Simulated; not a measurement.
SiOs:

```
Os Si
1.0
     2.93779    0.00000    0.00000
     0.00000    2.93779    0.00000
     0.00000    0.00000    2.93779
Os Si
1 1
Direct
  0.00000 0.00000 0.00000
  0.50000 0.50000 0.50000
```

The cell comes from a database or a generator and needn't be the stable form of this composition.

A run of the program on this cell left the log below. Logs are shortened: lines on timing, memory, paths and dates and some standing lists are left out, and cuts for length are marked.

```text
Warning: RAYON_NUM_THREADS=1 ignored (pool sized by the plan → 1); use --threads N
The last accepted step is kept in <dir> (removed where the run ends without a failure and the disk answers)
LAPW: plane waves up to 8.492 Å⁻¹, error target 1.0e-3 eV per atom; small_component_spin mean_spin; Si in spheres of 1.092 Å, 12 of its electrons in bands, Dirac shells []; Os in spheres of 1.376 Å, 40 of its electrons in bands, Dirac shells [] (how accurate: hamiltonian.pseudopotentials.lapw.basis_error, Limitations)
Engine: dft, x86_64-unknown-linux-gnu
Pseudopotentials: kind: all_electron
Pseudopotential: Os, LAPW, valence charge 40, lapw/all_electron/scalar/gaussian/Os, Koelling and Harmon's equation, gaussian nucleus
Pseudopotential: Si, LAPW, valence charge 12, lapw/all_electron/scalar/gaussian/Si, Koelling and Harmon's equation, gaussian nucleus
Functional definition: SPW92
  exchange = slater_x
  correlation = pw_c
Crystal: 2 atoms, lattice volume = 25.355 Å³
Basis set: ecut = 274.7253733391635 eV, 251 PW (Γ), exchange–correlation at level 2
Bands: 32, of which v1, the nominal top of the filled ones, is band 26 counted from 1 (25 counted from 0)
Symmetry: 48 space group operations
Space group: Pm-3m (ITA 221), of the structure as read, at distance tolerance 2.9e-5 Å
k-points: 35 of 729
Non-local potential: Os, projectors of the file, none
Non-local potential: Si, projectors of the file, none
Initial density: superposition of atomic densities (chi_scale 0.1, normalization cell, long waves kept (reshape's long-wave potential 0.00 eV rms))
Initial wavefunctions: plane waves of lowest kinetic energy (no species holds an atomic orbital)
Functional: x = slater, c = lda
iter 1 solved again at ethr=2.16e-4 eV; its pass at ethr=1.00e-1 eV (dr2=1.13e-1 eV) is discarded
SCF iter   1: F=—  HF=-477026.141114 eV  |F-HF|=—  |Δ(HF+E_count)|=         —  Δρ=2.56e-2  dr2=1.13e-1  ethr=2.16e-4  ⟨swp⟩=2.9  Hψ=7255  notcnv=0
preconditioner: auto → Resta (q_TF=auto, 3.075 Å⁻¹)  ε∞=5.9  [insulator: Δε(μ)=0.305 eV  Ē_g=11.547 eV  σ=0.050 eV  W_gap=0.56  n_scr=18 (ndim 8)  ℏωp=25.5 eV  f_vac=0.000  D(μ)=0.56/eV (n_scr^D=0)  ε∞_Penn≈5.9]
SCF iter   2: F=—  HF=-477026.040463 eV  |F-HF|=—  |Δ(HF+E_count)|=   1.01e-1  Δρ=1.74e-2  dr2=9.06e-2  ethr=2.16e-4  ⟨swp⟩=2.0  Hψ=3363  notcnv=0
preconditioner: auto → Kerker (q_TF=auto, 3.075 Å⁻¹)  [metal: Δε(μ)=0.117 eV  Ē_g=11.532 eV  σ=0.050 eV  W_gap=0.45  n_scr=18 (ndim 8)  ℏωp=25.5 eV  f_vac=0.000  D(μ)=0.46/eV (n_scr^D=0)]
SCF iter   3: F=—  HF=-477026.008969 eV  |F-HF|=—  |Δ(HF+E_count)|=   3.15e-2  Δρ=8.43e-3  dr2=1.50e-2  ethr=1.74e-4  ⟨swp⟩=2.0  Hψ=3343  notcnv=0
SCF iter   4: F=—  HF=-477026.000429 eV  |F-HF|=—  |Δ(HF+E_count)|=   8.54e-3  Δρ=3.60e-3  dr2=4.10e-3  ethr=2.88e-5  ⟨swp⟩=2.0  Hψ=3167  notcnv=0
iter 5 solved again at ethr=2.76e-7 eV; its pass at ethr=7.88e-6 eV (dr2=1.43e-4 eV) is discarded
SCF iter   5: F=—  HF=-477026.000225 eV  |F-HF|=—  |Δ(HF+E_count)|=         —  Δρ=6.40e-4  dr2=1.43e-4  ethr=2.76e-7  ⟨swp⟩=2.0  Hψ=5440  notcnv=0
[... 48 lines left out ...]
basis re-selected at this cell: Δ(F+E_penalty+E_count) = +1.088e-7 eV, ΔP = +0.000 GPa vs the last step (what re-selecting the basis moved, after the strain that the cell walked since its last selection, with what the two solves' SCF thresholds leave and, on support functions, any second-order correction that the steps lacked; it is no measure of the basis error at this ecutwfc). This SCF's stress stands 1.74e-3 GPa from its target on what of the cell is left free (relax.cell.stress_tol is 5.00e-2 GPa) and its largest allowed force component is 1.07e-31 eV/Å (relax.f_tol is 2.00e-2 eV/Å): within both
SCF converged after 2 iterations
Free energy (F): -477026.008577 eV
Harris-Foulkes:  -477026.008577 eV  (|F-HF|=1.16e-10)
Internal energy: -477026.004523 eV  (E = F + TS)
E sigma→0 (E₀):  -477026.006550 eV
Entropy (-TS):   -0.004054 eV (-2.027 meV/atom)
Fermi energy:    25.939606 eV
--- Per-component energies (eV) ---
  E_band       = -3304.654611
  E_kinetic    = 536749.258036
  E_xc         = -9535.425898
  E_electrostatic = -1004239.836660  (all electrons and nuclei)
  E_smearing   = -0.004054  (= −TS)
  E_closure    = 0.000000  (closes the sum)
  E_atoms      = -477006.794139  (free atoms, spherical and without spin; not in F)
  Σ components = -477026.008577   (vs F -477026.008577, Δ=0.00e0)
  Basis errors (estimates in eV, not in F): energy 3.1e-4 per atom: plane waves 2.7e-4 (1.4e-4 summed), levels above the bands 2.5e-69, relativity 8.3e-9, radial functions 3.7e-5, core shells 6.7e-7; eigenvalues (radial functions only) 1.0e-6; not estimated: angular momenta, meshes, grids; target (lapw.basis_error) 1.0e-3; muffin-tin radii Si 1.085 Å, Os 1.367 Å
--- Forces (eV/Å), atoms counted from 1 ---
  atom   1  Os    -0.00000000    -0.00000000    -0.00000000
  atom   2  Si     0.00000000    -0.00000000     0.00000000
  max |Σ_I F_I| component: 3.29e-31 eV/Å
--- Stress (GPa, compression-positive) ---
       -0.001737       0.000000       0.000000
        0.000000      -0.001737      -0.000000
        0.000000      -0.000000      -0.001737
  P = ⅓ Tr σ = -0.0017 GPa (-0.017 kbar)
--- Relaxed structure (4 steps of the walk, 4 accepted, 1 SCFs on fresh bases) ---
  F+E_penalty+E_count = -477026.00857707 eV   max|allowed force component| = 1.068e-31 eV/Å   (the final SCF, on the basis selected at the relaxed cell)
  cell:  # Å, volume = 24.8874 Å³
    - [2.9196218737273845, -8.225325804153819e-35, 2.0763932212924887e-34]
    - [-1.805559322863034e-35, 2.919621873727385, 1.6049416203226965e-35]
    - [2.718369869421567e-34, 1.6049416203226965e-35, 2.9196218737273845]
  atoms:
    - { symbol: Os, position: [1.1950517189817903e-36, 1.0243300448415622e-36, 5.121650224207849e-37] }
    - { symbol: Si, position: [0.5, 0.4999999999999999, 0.5] }
```

Question: Write the input and the command behind it.

Answer: Relaxation of cell and atoms with LDA, no spin polarisation. The files as run (others can give the same):

input.yaml
```yaml
crystal:
  lattice:
    - [2.937789, 0.0, 0.0]
    - [0.0, 2.937789, 0.0]
    - [0.0, 0.0, 2.937789]
  atoms:
    - { symbol: Os, position: [0.0, 0.0, 0.0] }
    - { symbol: Si, position: [0.5, 0.5, 0.5] }
kpoints:
  mp_grid: { grid: [9, 9, 9] }
scf:
  occupations: { method: fermi_dirac, width: 0.05 }
hamiltonian:
  xc: lda
  pseudopotentials: { kind: all_electron, lapw: { basis_error: 0.001 } }
output:
  forces: true
  stress: true
relax:
  f_tol: 0.02
  max_steps: 60
  cell: {}
```

Potentials or basis: all-electron LAPW, scalar-relativistic.
Run with:
```sh
$ dft run input.yaml --threads 1 --pin off --max-ram 3072MiB --backend cpu --events-out ev --progress --plain --runs-dir out
```

Run time: the LDA cell relaxation behind this (2 atoms in its input) needed 10 s of wall time on one thread of AMD EPYC 9B45 (Zen 5), with a peak memory of 0.36 GiB. The host was shared with other jobs. The program was a development build.
